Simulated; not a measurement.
SbAs (Stibarsen):

```
CELL_PARAMETERS angstrom
2.01275 1.16206 3.61233
-2.01275 1.16206 3.61233
0.00000 -2.32412 3.61233
ATOMIC_POSITIONS crystal
Sb 0.49298 0.47830 0.53675
As 0.01046 0.98904 0.00943
```

The cell isn't the ideal one: atoms moved at random, drawn with an rms of 0.1 Å.

Base run:

| Property | Result |
| --- | --- |
| Program | unnamed code |
| Functional | PBEsol |
| Potentials or basis | all-electron LAPW, scalar-relativistic |
| Cutoff | 220 eV (chosen from the basis error) |
| Basis error allowed | 0.001 eV/atom |
| k mesh | 8 × 8 × 8 |
| Occupations | gaussian, width 0.1 eV |
| Spin | no spin polarisation |

Its results: band gap on the k mesh none (metal or under the smearing width); pressure -3.9 GPa; largest force 0.231 eV/Å.

**Question.** After a change of settings the same cell gave: band gap on the k mesh none (metal or under the smearing width); pressure -5.0 GPa; largest force 0.362 eV/Å. Which change was it?
A. functional from PBEsol to PBE
B. functional from PBEsol to LDA; occupations from gaussian, width 0.1 eV to tetrahedron
C. functional from PBEsol to PBE; occupations from gaussian, width 0.1 eV to gaussian, width 0.02 eV

**Answer.** B.

Caveats: with tetrahedron occupations forces and stress needn't match the slope of the energy (some runs).

Time and hardware: 5 timed runs behind this (inputs of 2 atoms) needed 2 to 2.5 min of wall time each (median 2.3 min), on one thread of Intel Xeon at 2.7 GHz. Of these: PBEsol single point, 2 min; PBE single point (2 runs), 2.1 to 2.5 min each; LDA single point, 2.3 min. Each time covers all that its run computed. The hosts were shared, and the program was a development build.
